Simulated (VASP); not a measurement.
# TiSi (Cmmm) in VASP: further runs

The runs below take TiSi through single point, with PBE.

All numbers are computed with VASP 6.6.1; they aren't measurements. Logs are shortened: lines on timing, memory, paths and dates and some standing lists are left out, and cuts for length are marked.

### Step 1. The crystal as given

The structure is orthorhombic, space group Cmmm (No. 65). Conventional cell: a = 3.632 Å, b = 4.235 Å, c = 3.804 Å, α = 90.00°, β = 90.00°, γ = 90.00°. Ti (site symmetry mmm) has 8 Si at 2.63 to 2.85 Å and 4 Ti at 2.79 Å as nearest neighbours. Around Si (site symmetry mmm) lie 8 Ti at 2.63 to 2.85 Å and 4 Si at 2.79 Å.

The cell comes from a database or a generator and needn't be the stable form of this composition.

### Step 2. Single point, PBE

INCAR

```
ADDGRID = F ; ALGO = Normal
EDIFF = 1E-6 ; ENCUT = 900
GGA = PE ; ISIF = 2
ISMEAR = -1 ; LASPH = T
LCHARG = F ; LREAL = F
LWAVE = F ; NELM = 100
PREC = Accurate ; SIGMA = 0.1
```

KPOINTS

```
k-points
0
Gamma
  17 17 13
```

POSCAR

```
TiSi
1.0
    1.8161780000     -2.1176240000      0.0000000000
    1.8161780000      2.1176240000      0.0000000000
    0.0000000000      0.0000000000      3.8039340000
Ti Si
1 1
Direct
    0.5000000000      0.5000000000      0.0000000000
    0.0000000000      0.0000000000      0.5000000000
```

Potentials or basis: VASP PAW PBE potentials, release 64 (Ti_sv, Si).

The run is started by

```
> cat potpaw_PBE.64/Ti_sv/POTCAR potpaw_PBE.64/Si/POTCAR > POTCAR
> mpirun -np 1 vasp_std > vasp.out
```

OUTCAR:

```text
EDIFF = 1E-6
   ENCUT = 900
   GGA = PE
   ISIF = 2
   ISMEAR = -1
   LASPH = T
   LREAL = F
   NELM = 100
   PREC = Accurate

 Found    567 irreducible k-points:

 Following reciprocal coordinates:
            Coordinates               Weight
  0.000000  0.000000  0.000000      1.000000
  0.058824 -0.000000  0.000000      4.000000
  0.117647 -0.000000  0.000000      4.000000
  0.176471 -0.000000  0.000000      4.000000
  0.235294 -0.000000  0.000000      4.000000
  0.294118  0.000000  0.000000      4.000000
   k-points           NKPTS =    567   k-points in BZ     NKDIM =    567   number of bands    NBANDS=     12
   number of dos      NEDOS =    301   number of ions     NIONS =      2
   total plane-waves  NPLWV =  31360
   dimension x,y,z NGX =    28 NGY =   28 NGZ =   40
   dimension x,y,z NGXF=    56 NGYF=   56 NGZF=   80
   ions per type =               1   1
   NGX,Y,Z   is equivalent  to a cutoff of  16.69, 16.69, 17.48 a.u.
   NGXF,Y,Z  is equivalent  to a cutoff of  33.37, 33.37, 34.96 a.u.
 SYSTEM =  unknown system
   PREC   = accura    normal or accurate (medium, high low for compatibility)
   ISTART =      0    job   : 0-new  1-cont  2-samecut
   ICHARG =      2    charge: 1-file 2-atom 10-const
   ISPIN  =      1    spin polarized calculation?
   LNONCOLLINEAR =      F non collinear calculations
   LSORBIT =      F    spin-orbit coupling
   LASPH  =      T    aspherical Exc in radial PAW
   ENCUT  =  900.0 eV  66.15 Ry    8.13 a.u.   6.82  6.82  9.30*2*pi/ulx,y,z
   NELM   =    100;   NELMIN=  2; NELMDL= -5     # of ELM steps
   EDIFF  = 0.1E-05   stopping-criterion for ELM
   LREAL  =      F    real-space projection
[... 7 lines left out ...]
   TEBEG  =    0.0;   TEEND  =   0.0 temperature during run
   PSTRESS=    0.0 pullay stress
   NELECT =      16.0000    total number of electrons
   NUPDOWN=      -1.0000    fix difference up-down
   EMIN   =  10.00;   EMAX   =-10.00  energy-range for DOS
   EFERMI =   0.00;   METHOD = LEGACY
   ISMEAR =    -1;   SIGMA  =   0.10  broadening in eV -4-tet -1-fermi 0-gaus
   EFERMI_NEDOS =   21; number of points for ismear=-14 and -15
   IALGO  =     38    algorithm
   IMIX   =      4    mixing-type and parameters
     AMIX     =   0.40;   BMIX     =  1.00
     AMIX_MAG =   1.60;   BMIX_MAG =  1.00
  volume/ion in A,a.u.               =      14.63        98.73
  Fermi-wavevector in a.u.,A,eV,Ry     =   1.338725  2.529824 24.384157  1.792185
  Thomas-Fermi vector in A             =   2.467173
   LORBIT       =      0    0 simple, 1 ext, 2 COOP (PROOUT), +10 PAW based schemes
   GGA     = PE    functional components
   LHFCALC =     F    Hartree Fock is set to
   AEXX    =    0.0000 exact exchange contribution
   IVDW    =     0    specifies the selected vdW correction
   LEPSILON=     F    determine dielectric tensor
   LRPA    =     F    only Hartree local field effects (RPA)
 non-spin polarized calculation
  energy-cutoff  :      900.00
  volume of cell :       29.26
 maximum number of plane-waves:      1815
   NGX = 13   NGY = 13   NGZ = 19

 number of electron      16.0000001 magnetization

 Free energy of the ion-electron system (eV)
  ---------------------------------------------------
  ext. energy  EPLUGINS =         0.00000000
  ---------------------------------------------------
  free energy    TOTEN  =       -14.33897213 eV

  energy without entropy =      -14.29852127  energy(sigma->0) =      -14.31874670

 E-fermi :  10.1231     XC(G=0): -11.7310

 val. band max:       10.1224933398   @ k =  -0.4118   0.3529   0.0000
 cond. band min:      10.1312658877   @ k =   0.4706   0.2941   0.0769
 fundamental gap:      0.0087725479
 Fermi energy:        10.1230893228

 k-point     1 :       0.0000    0.0000    0.0000
  band No.  band energies     occupation
      1     -46.5854      2.00000
      2     -22.9935      2.00000
      3     -22.5807      2.00000
      4     -22.4740      2.00000
      5      -1.6033      2.00000
      6       7.7255      2.00000
      7       8.4460      2.00000
      8       8.9947      1.99997
      9      11.7806      0.00000
     10      12.4568      0.00000
     11      13.0299      0.00000
     12      15.2869      0.00000

 k-point     2 :       0.0588   -0.0000    0.0000
  band No.  band energies     occupation
      1     -46.5830      2.00000
      2     -22.9911      2.00000
      3     -22.5898      2.00000
      4     -22.4828      2.00000
      5      -1.5337      2.00000
      6       7.7815      2.00000
      7       8.3968      2.00000
      8       8.9961      1.99997
      9      11.8466      0.00000
     10      12.4684      0.00000
     11      12.9427      0.00000
     12      14.8767      0.00000

 k-point     3 :       0.1176   -0.0000    0.0000
  band No.  band energies     occupation
      1     -46.5763      2.00000
      2     -22.9843      2.00000
      3     -22.6257      2.00000
      4     -22.4981      2.00000
      5      -1.3262      2.00000
      6       7.9342      2.00000
      7       8.2621      2.00000
      8       8.9639      1.99998
      9      12.0185      0.00000
     10      12.5208      0.00000
     11      12.7255      0.00000
     12      13.8547      0.00000

 k-point     4 :       0.1765   -0.0000    0.0000
  band No.  band energies     occupation
      1     -46.5662      2.00000
      2     -22.9739      2.00000
      3     -22.6959      2.00000
      4     -22.5048      2.00000
      5      -0.9843      2.00000
      6       8.0718      2.00000
      7       8.1141      2.00000
      8       8.7989      2.00000
      9      12.2023      0.00000
     10      12.4730      0.00000
     11      12.6892      0.00000
     12      12.9359      0.00000

 k-point     5 :       0.2353   -0.0000    0.0000
  band No.  band energies     occupation
      1     -46.5540      2.00000
      2     -22.9614      2.00000
      3     -22.7884      2.00000
      4     -22.5039      2.00000
      5      -0.5140      2.00000
      6       7.8590      2.00000
      7       7.9206      2.00000
      8       8.6812      2.00000
      9      12.2311      0.00000
     10      12.3048      0.00000
     11      12.5137      0.00000
     12      13.0478      0.00000

 k-point     6 :       0.2941    0.0000    0.0000
  band No.  band energies     occupation
      1     -46.5412      2.00000
      2     -22.9484      2.00000
      3     -22.8862      2.00000
      4     -22.4998      2.00000
      5       0.0771      2.00000
      6       7.0638      2.00000
      7       7.6530      2.00000
      8       8.8733      1.99999
      9      11.9828      0.00000
     10      12.3606      0.00000
     11      12.6727      0.00000
     12      13.5443      0.00000

 [... further k-points ...]
[... 5 lines left out ...]
  --------------------------------------------------------------------------------------
  -------------------------------------------------------------------------------------
  Total        0.0326031     -0.0593694      0.0643682      0.0000000      0.0000000      0.0000000
  in kB        1.7852489     -3.2508982      3.5246136      0.0000000      0.0000000      0.0000000
  external PRESSURE =       0.6863214 kB  Pullay stress =       0.0000000 kB

 VOLUME and BASIS-vectors are now :
 -----------------------------------------------------------------------------
  energy-cutoff  :      900.00
  volume of cell :       29.26
      direct lattice vectors                 reciprocal lattice vectors
     1.816178000 -2.117624000  0.000000000     0.275303412 -0.236113682  0.000000000
     1.816178000  2.117624000  0.000000000     0.275303412  0.236113682  0.000000000
     0.000000000  0.000000000  3.803934000     0.000000000  0.000000000  0.262885739

 POSITION                                       TOTAL-FORCE (eV/Angst)
 -----------------------------------------------------------------------------------
      1.81618      0.00000      0.00000        -0.000000     -0.000000      0.000000
      0.00000      0.00000      1.90197         0.000000      0.000000      0.000000
 -----------------------------------------------------------------------------------
    total drift:                                0.000000      0.000000     -0.000000

  FREE ENERGIE OF THE ION-ELECTRON SYSTEM (eV)
  ---------------------------------------------------
  free  energy   TOTEN  =       -14.3389721311 eV

  energy  without entropy=      -14.2985212744  energy(sigma->0) =      -14.31874670
```

stdout:

```text
POSCAR found type information on POSCAR TiSi
 POSCAR found :  2 types and       2 ions
 scaLAPACK will be used
 LDA part: xc-table for (Slater+PW92), standard interpolation
 POSCAR, INCAR and KPOINTS ok, starting setup
 FFT: planning ... GRIDC
 FFT: planning ... GRID_SOFT
 FFT: planning ... GRID
 WAVECAR not read
 entering main loop
```

Wall time 2.4 min (1 thread of Intel Xeon 6975P-C (Granite Rapids), shared host); peak memory 0.6 GiB.

These settings aren't checked as converged: the numbers below hold their error.

Results:

```yaml
Free_energy: -14.3390 eV
Pressure: 0.1 GPa
Band_gap_on_the_k_mesh: none (metal or under the smearing width)
```

### Step 3. Single point, PBE

INCAR is that of step 2.

KPOINTS is that of step 2.

POSCAR

```
TiSi
1.0
    1.8161780000     -2.1176240000      0.0000000000
    1.8161780000      2.1176240000      0.0000000000
    0.0000000000      0.0000000000      3.8039340000
Ti Si
1 1
Direct
    0.4834930000      0.4984350000      0.0139910000
   -0.0019200000      0.0131110000      0.5008130000
```

Potentials or basis: VASP PAW PBE potentials, release 64 (Ti_sv, Si).

The run is started by

```
> cat potpaw_PBE.64/Ti_sv/POTCAR potpaw_PBE.64/Si/POTCAR > POTCAR
> mpirun -np 1 vasp_std > vasp.out
```

Wall time 8.4 min (1 thread of Intel Xeon 6975P-C (Granite Rapids), shared host); peak memory 1.6 GiB.

The run converged, but some of its settings lie outside the range that counts as converged, so its numbers aren't taken as properties of the crystal.

What came out:

| Property | Result |
| --- | --- |
| Free energy | -14.3201 eV |
| Pressure | 0.4 GPa |
| Largest force | 0.526 eV/Å |
| Band gap on the k mesh | none (metal or under the smearing width) |

### Step 4. Single point, PBE

INCAR

```
SYSTEM = TiSi
PREC = Accurate
ENCUT = 500
EDIFF = 1E-6
ISMEAR = 0
SIGMA = 0.02
LREAL = .FALSE.
LASPH = .TRUE.
NELM = 80
ALGO = Normal
ISIF = 2
LWAVE = .FALSE.
LCHARG = .TRUE.
GGA = PE
LELF = .TRUE.
LVHAR = .TRUE.
```

KPOINTS

```
Automatic mesh
0
G
  5 5 4
  0 0 0
```

POSCAR

```
TiSi
1.0
    1.8161780000     -2.1176240000      0.0000000000
    1.8161780000      2.1176240000      0.0000000000
    0.0000000000      0.0000000000      3.8039340000
Ti Si
1 1
Direct
    0.5000000000      0.5000000000      0.0000000000
    0.0000000000      0.0000000000      0.5000000000
```

Potentials or basis: VASP PAW PBE potentials, release 64 (Ti_sv_GW, Si_GW).

The run is started by

```
> cat potpaw_PBE.64/Ti_sv_GW/POTCAR potpaw_PBE.64/Si_GW/POTCAR > POTCAR
> mpirun -np 1 vasp_std > vasp.out
```

Wall time 16 s (1 thread of Intel Xeon Platinum 8488C (Sapphire Rapids), shared host); peak memory 0.15 GiB.

The run converged. Its results:

```
Free energy            : -16.4683 eV
Pressure               : -0.8 GPa
Band gap on the k mesh : none (metal or under the smearing width)
```

Stress tensor (GPa, compression positive):
```
 2.80  0.00  0.00
 0.00 -2.08  0.00
 0.00  0.00 -3.26
```

Levels at points of the mesh, in eV from the Fermi level:
```csv
k point,band 4,band 5,band 6,band 7,band 8,band 9,band 10,band 11,band 12
"(0.00, 0.00, 0.00)",-32.50,-11.59,-2.28,-1.55,-1.03,1.79,2.44,3.01,5.31
"(0.00, 0.00, 0.50)",-32.50,-10.23,-6.37,-0.73,0.70,0.74,1.80,3.09,7.09
```

Caveat: the k mesh is coarse (spacing up to 0.46 Å⁻¹), so the values aren't converged.

### Step 5. Single point, PBE

INCAR: that of step 4 with these lines changed.

```diff
@@ -2,3 +2,3 @@
 PREC = Accurate
-ENCUT = 500
+ENCUT = 350
 EDIFF = 1E-6
@@ -8,3 +8,3 @@
 LASPH = .TRUE.
-NELM = 80
+NELM = 60
 ALGO = Normal
```

KPOINTS

```
Automatic mesh
0
G
  4 4 3
  0 0 0
```

POSCAR is that of step 4.

The run is started by

```
> cat potpaw_PBE.64/Ti_sv_GW/POTCAR potpaw_PBE.64/Si_GW/POTCAR > POTCAR
> mpirun -np 1 vasp_std > vasp.out
```

Wall time 4.9 s (1 thread of AMD EPYC 9R45 (Zen 5), shared host); peak memory 0.1 GiB.

The run converged, but a check on its numbers failed (symmetry, net force, bounds or a known fault of this set-up), so they aren't taken as properties of the crystal.

Caveat: the k mesh is coarse (spacing up to 0.57 Å⁻¹), so the values aren't converged; the cutoff lies under the usual one of these potentials, so the numbers hold a large basis-set error.
